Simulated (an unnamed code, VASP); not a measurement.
**Two plane-wave programs on Cr**

```
Cr
1.0
    -1.47800    1.47800    1.44195
     1.47800   -1.47800    1.44195
     1.47800    1.47800   -1.44195
Cr
1
Cartesian
  0.0000 0.0000 0.0000
```

Change from the starting cell: strain +0.025 along x and y, +0.000 along z, atoms carried along.

Alike in both runs: task single point; functional PBEsol; k mesh 24 × 24 × 24; occupations gaussian, width 0.15 eV; no spin polarisation.

|  | VASP | unnamed code |
| --- | --- | --- |
| version | VASP 6.6.1 | unnamed code |
| potentials or method | VASP PAW PBE potentials, release 64 (Cr_pv) | scalar-relativistic, plane waves, PAW |
| plane-wave cutoff (eV) | 520 | 420 |
| valence electrons in the cell | 12 | 14 |

```csv
,VASP,unnamed code,unnamed code less VASP
gap on the k mesh at the Fermi level (eV),none,none,-
pressure (GPa),-26.9,-26.5,+0.39
largest component of the traceless stress (GPa),4.75,4.78,+0.038
```

A gap of «none» marks a metal or a gap that the smearing closes. The two sets of potentials don't hold the same shells in valence.

Caveats: so large a pressure means that the cell lies far from this level's equilibrium, or that cutoff or potentials fall short (VASP); the potentials were made for another functional, which shifts forces and pressure (VASP); the run has no spin polarisation. Spin polarisation is off, so any magnetic state and its effect on volume and gap are missing.

Cost of the runs:

|  | VASP | unnamed code |
| --- | --- | --- |
| wall time | not given | 8.6 s |
| run on | 1 core | 1 thread |
| processor | Intel Xeon Platinum 8488C (Sapphire Rapids) | Arm Neoverse V1 |
| launch command | `mpirun -np 1 vasp_std > vasp.out` | `dft run input.yaml --threads 1 --pin off --max-ram 2560MiB --backend cpu --events-out ev --progress --plain --runs-dir out` |

Each run was timed once on a host shared with other jobs, which can slow it. A time includes anything else that the run computed. The unnamed code was a development build.
